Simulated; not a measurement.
How much do the gradients of LaGe2Pt2 depend on the method?

Cell: a Materials Project structure (computed, not necessarily an observed phase), its atoms then relaxed with PBE in this cell.

Space group P2_1/c (No. 14); a = 9.8500, b = 4.4584, c = 8.8856 Å, β = 90.93°.

```csv
site,Wyckoff,site symmetry,x,y,z
La,4e,1,0.7563,0.7448,0.8713
Ge5,4e,1,0.0002,0.7578,0.1253
Ge6,4e,1,0.6214,0.1943,0.6091
Pt13,4e,1,0.4996,0.6817,0.6405
Pt14,4e,1,0.8752,0.2564,0.1227
```

One atom of each set is listed.

First run. All values are calculated (DFT, PBE, plane waves and PAW, scalar-relativistic, 420 eV cutoff, Γ-centred 4×8×4 k-points, Fermi–Dirac smearing 0.05 eV), not measured.

```csv
site,V_zz (10²¹ V/m²),η
La,-3.27,0.73
Ge5,-7.33,0.18
Ge6,3.07,0.80
Pt13,9.50,0.19
Pt14,2.06,0.57
```

Second run. The same atoms and settings, except that the functional is LDA.

(1) What does the second run give?

## Answers

(1) 

| site | V_zz | η | change of V_zz |
| --- | --- | --- | --- |
| La | -3.39 | 0.71 | -0.12 |
| Ge5 | -7.22 | 0.18 | +0.11 |
| Ge6 | 3.01 | 0.82 | -0.06 |
| Pt13 | 9.00 | 0.23 | -0.50 |
| Pt14 | 1.88 | 0.40 | -0.18 |

The largest change of V_zz is on Pt13, from 9.50 to 9.00. In per cent, |V_zz| changes by +4 on La, -2 on Ge, -9 to -5 on Pt (all sites that start above 2). Where |V_zz| stays above 0.1, η moves most on Pt14, from 0.57 to 0.40.

The run finds no gap above 0.1 eV (a metal, or nearly one), so the gradients can move by 10 % or more with the k-mesh. Spin–orbit coupling is left out, which by the program's warning shifts gradients at and beside heavy atoms such as Pt by some per cent, and by up to a factor of two.
For the second run: At this cell the LDA pressure is -6 GPa, so with LDA the cell would shrink if it were relaxed.

Run times: of two timed runs behind this (inputs of 20 atoms), the shorter needed 44 s of wall time and the longer 2 min, on 4 threads of Intel Xeon 6975P-C (Granite Rapids). Launch command: `dft run input.yaml --threads 4 --pin off --max-ram 10240MiB --backend cpu --events-out ev --progress --plain --runs-dir out`. The hosts were shared, so the times are rough. The program was a development build.
